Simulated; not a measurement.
# CaNi2 (Fd-3m): a series of runs, part 3 of 3

**6. Band structure, BLYP, collinear spin, ferromagnetic start**

input.yaml reads:

```yaml
crystal:
  lattice:
    - [0.0, 3.5626648874, 3.5626648874]
    - [3.5626648874, 0.0, 3.5626648874]
    - [3.5626648874, 3.5626648874, 0.0]
  atoms:
    - { symbol: Ni, position: [0.125, 0.125, 0.625], spin: 1.0 }
    - { symbol: Ni, position: [0.125, 0.625, 0.125], spin: 1.0 }
    - { symbol: Ni, position: [0.625, 0.125, 0.125], spin: 1.0 }
    - { symbol: Ni, position: [0.125, 0.125, 0.125], spin: 1.0 }
    - { symbol: Ca, position: [0.75, 0.75, 0.75] }
    - { symbol: Ca, position: [0.5, 0.5, 0.5] }
hamiltonian:
  xc: blyp
  pseudopotentials: { kind: paw }
magnetization:
  spin_polarized: true
kpoints:
  mp_grid: { grid: [7, 7, 7] }
  band_path:
    path:
      - [[0.0, 0.0, 0.0], [0.5, 0.0, 0.5], [0.5, 0.25, 0.75], [0.375, 0.375, 0.75], [0.0, 0.0, 0.0], [0.5, 0.5, 0.5], [0.625, 0.25, 0.625], [0.5, 0.25, 0.75], [0.5, 0.5, 0.5], [0.375, 0.375, 0.75]]
      - [[0.625, 0.25, 0.625], [0.5, 0.0, 0.5]]
    npoints: 14
scf:
  occupations: { method: fermi_dirac, width: 0.05 }
  n_extra_bands: 15
output:
  forces: true
  stress: true
  eigenvalues: true
  fatbands: false
```

Potentials or basis: built-in PAW.

Run with:

```bash
dft run input.yaml --threads 2 --pin off --max-ram 5120MiB --backend cpu --events-out ev --progress --plain --runs-dir out
```

The program printed:

```text
Warning: RAYON_NUM_THREADS=2 ignored (pool sized by the plan → 2); use --threads N
scf.n_extra_bands = 15 over 46 filled bands (N_el = 92.0): the run solves 61 bands
Engine: dft, x86_64-unknown-linux-gnu
Pseudopotentials: kind: paw
Pseudopotential: Ni, paw, valence charge 18, recommended cutoff 420 eV (normal), Ni.paw
[... 89 lines left out ...]
--- Band table (eV; the first three rows and the last of 40) ---
  k-point 0 ↑: bands = ["-88.4768", "-88.4573", "-88.4573", "-88.4573", "-49.1569", "-49.0342", "-49.0342", "-49.0342", "-48.9420", "-48.9420", "-48.9166", "-48.9166", "-48.9166", "-48.8860", "-48.8860", "-48.8860", "-26.4390", "-26.2702", "-7.6914", "-7.6914", "-7.6914", "-7.3560", "-7.3560", "-7.3560", "7.1925", "10.6877", "10.9959", "10.9959", "10.9959", "11.8326", "11.8326", "11.8326", "11.8346", "11.8346", "13.2735", "13.2735", "13.2735", "13.3179", "13.3179", "13.3179", "13.3603", "13.3603", "14.2432", "14.2432", "14.2432", "14.5559", "14.5559", "14.7575", "14.7575", "14.7575", "15.1235", "16.7812", "16.7812", "16.7812", "19.9841", "19.9841", "21.5552", "21.5552", "21.5552", "21.8743", "22.3272"]
  k-point 1 ↑: bands = ["-88.4760", "-88.4580", "-88.4573", "-88.4573", "-49.1517", "-49.0363", "-49.0329", "-49.0329", "-48.9409", "-48.9409", "-48.9197", "-48.9167", "-48.9167", "-48.8883", "-48.8883", "-48.8860", "-26.4327", "-26.2765", "-7.7001", "-7.7001", "-7.6932", "-7.3585", "-7.3471", "-7.3471", "7.3959", "10.7461", "11.0164", "11.0317", "11.0317", "11.7613", "11.8516", "11.8516", "11.8864", "11.8864", "13.1138", "13.1740", "13.1740", "13.2068", "13.2068", "13.3118", "13.3388", "13.3388", "13.8468", "13.8468", "14.1373", "14.2432", "14.8568", "14.8568", "14.8813", "15.1270", "15.1270", "16.7609", "16.7609", "17.3831", "19.9050", "19.9050", "21.2913", "21.6446", "21.6446", "21.8716", "22.0118"]
  k-point 2 ↑: bands = ["-88.4742", "-88.4599", "-88.4573", "-88.4573", "-49.1388", "-49.0423", "-49.0298", "-49.0298", "-48.9375", "-48.9375", "-48.9270", "-48.9173", "-48.9173", "-48.8942", "-48.8942", "-48.8860", "-26.4165", "-26.2927", "-7.7183", "-7.7183", "-7.7018", "-7.3587", "-7.3285", "-7.3285", "7.9638", "10.7354", "11.1229", "11.1229", "11.1598", "11.5634", "11.9160", "11.9160", "12.0384", "12.0384", "12.7168", "12.8682", "12.8682", "12.9312", "12.9320", "12.9320", "13.2981", "13.3246", "13.3246", "13.5391", "13.5391", "14.2431", "14.9841", "15.3767", "15.3767", "15.5550", "15.5550", "16.7047", "16.7047", "17.8545", "19.7285", "19.7285", "20.2582", "21.1412", "21.1412", "22.0487", "22.0487"]
  k-point 19 ↓: bands = ["-88.4684", "-88.4657", "-88.4573", "-88.4573", "-49.0985", "-49.0792", "-49.0210", "-49.0193", "-48.9374", "-48.9357", "-48.9278", "-48.9196", "-48.9099", "-48.9075", "-48.9014", "-48.8947", "-26.3661", "-26.3429", "-7.7942", "-7.7731", "-7.5673", "-7.4906", "-7.2774", "-7.2629", "9.5856", "10.0913", "11.2389", "11.4224", "11.6611", "11.7069", "11.9014", "11.9157", "11.9407", "12.0169", "12.2365", "12.3571", "12.3778", "12.5481", "12.7012", "12.7748", "13.0025", "13.0589", "13.1068", "13.1891", "13.5151", "13.6632", "14.1349", "14.6775", "16.2356", "16.6811", "16.8465", "16.8779", "17.7966", "17.8515", "18.7365", "18.9996", "19.3791", "19.4842", "21.1252", "21.7515", "23.2616"]
```

Wall time 83 s (2 threads of Intel Xeon at 2.50GHz (Skylake/Cascade Lake), shared host); peak memory 0.88 GiB.

What came out:

| Quantity | Value |
| --- | --- |
| Free energy | -27040.2233 eV |
| Pressure | 7.0 GPa |
| Band gap on the k mesh | none (metal or under the smearing width) |
| Net moment | 0.00 μB per cell |
| Absolute moment | 0.00 μB per cell |

Levels at the corners of the path, in eV from the Fermi level:
Spin up:
```tsv
point	band 44	band 45	band 46	band 47	band 48	band 49
Γ	0.13	0.13	0.44	0.44	0.65	0.65
X	-0.75	-0.72	-0.72	0.70	0.70	1.61
W	-1.01	-0.52	-0.52	0.21	0.21	2.44
K	-0.87	-0.66	-0.50	0.01	1.06	1.54
Γ	0.13	0.13	0.44	0.44	0.65	0.65
L	-0.66	-0.66	0.13	1.20	1.64	1.64
U	-0.87	-0.66	-0.50	0.01	1.06	1.54
W	-1.01	-0.52	-0.52	0.21	0.21	2.44
L	-0.66	-0.66	0.13	1.20	1.64	1.64
K	-0.87	-0.66	-0.50	0.01	1.06	1.54
U	-0.87	-0.66	-0.50	0.01	1.06	1.54
X	-0.75	-0.72	-0.72	0.70	0.70	1.61
```
Spin down:
```tsv
point	band 42	band 43	band 44	band 45	band 46	band 47	band 48	band 49	band 50	band 51
Γ	-0.75	0.13	0.13	0.13	0.44	0.44	0.65	0.65	0.65	1.01
X	-1.41	-0.75	-0.75	-0.72	-0.72	0.70	0.70	1.61	1.61	3.10
W	-1.03	-1.01	-1.01	-0.52	-0.52	0.21	0.21	2.44	2.44	2.75
K	-1.23	-0.91	-0.87	-0.66	-0.50	0.01	1.06	1.54	2.51	2.80
Γ	-0.75	0.13	0.13	0.13	0.44	0.44	0.65	0.65	0.65	1.01
L	-0.82	-0.82	-0.66	-0.66	0.13	1.20	1.64	1.64	1.78	1.78
U	-1.23	-0.91	-0.87	-0.66	-0.50	0.01	1.06	1.54	2.51	2.80
W	-1.03	-1.01	-1.01	-0.52	-0.52	0.21	0.21	2.44	2.44	2.75
L	-0.82	-0.82	-0.66	-0.66	0.13	1.20	1.64	1.64	1.78	1.78
K	-1.23	-0.91	-0.87	-0.66	-0.50	0.01	1.06	1.54	2.51	2.80
U	-1.23	-0.91	-0.87	-0.66	-0.50	0.01	1.06	1.54	2.51	2.80
X	-1.41	-0.75	-0.75	-0.72	-0.72	0.70	0.70	1.61	1.61	3.10
```

Caveat: the PAW data sets come from PBE, with cores solved anew for the run's functional, which leaves a small shift of forces and pressure; the starting moments weren't kept.

**7. Overview**

| level | potentials or basis | cutoff (eV) | gap on the mesh (eV) | pressure (GPa) | moment (μB) |
| --- | --- | --- | --- | --- | --- |
| RPBE | built-in PAW | 420 | none | 6.7 | 0.00 |
| r2SCAN | built-in PAW | 500 | none | -0.2 | 0.74 |
| PBE | PseudoDojo stringent (PBE files) | 1415 | none | 2.9 | 0.00 |
| PBEsol | built-in PAW | 420 | none | -2.5 | 0.00 |
| BLYP | built-in PAW | 420 | none | 7.0 | 0.00 |

Alike in all rows: task band structure; spin collinear, ferromagnetic start; cell as given; k mesh 7 × 7 × 7; smearing fermi-dirac 0.05 eV.

Caveats: the PAW data sets come from PBE, with cores solved anew for the run's functional, which leaves a small shift of forces and pressure (some runs); the starting moments weren't kept (some runs); the magnetic or orbital state may not be the lowest (some runs).

Total energies depend on the potentials used, so only differences within one code and one set of settings carry meaning.
